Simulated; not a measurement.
Crystal: SiO2.

```
Si O
1.0
     4.23317    0.00000    0.00000
     0.00000    4.23317    0.00000
     0.00000    0.00000    2.69349
Si O
2 4
Cartesian
  0.0000 0.0000 0.0000
  2.1166 2.1166 1.3467
  3.4155 0.8177 1.3467
  1.2989 1.2989 0.0000
  0.8177 3.4155 1.3467
  2.9343 2.9343 0.0000
```

The cell comes from a database or a generator and needn't be the stable form of this composition.

Base run:

```yaml
Program: an electronic-structure code
Functional: r2SCAN
Potentials_or_basis: all-electron LAPW, scalar-relativistic
Cutoff: 412 eV
Density_cutoff: 1649 eV
Basis_error_allowed: 0.002 eV/atom
k_mesh: 6 × 6 × 10
Occupations: fermi-dirac, width 0.05 eV
Spin: no spin polarisation
```

Its results: band gap on the k mesh 5.98 eV, direct; pressure -9.6 GPa; largest force 0.118 eV/Å.

Question: The run is repeated on the same cell with these changes: functional from r2SCAN to LDA. What comes out?

Answer: Band gap on the k mesh 5.02 eV, direct; pressure -13.9 GPa; largest force 0.137 eV/Å.

r2SCAN gives the wider gap, since meta-GGAs in the generalised Kohn-Sham scheme recover part of the derivative discontinuity.

Not every run made on this cell is shown here.

Wall-clock times with 6 atoms in the input: LDA band structure, 14 s; r2SCAN band structure, 15 s. They ran on 4 threads of AMD EPYC 7R43 (Zen 3). Each time covers all that its run computed. The hosts were shared, so the times are rough. The program was a development build.
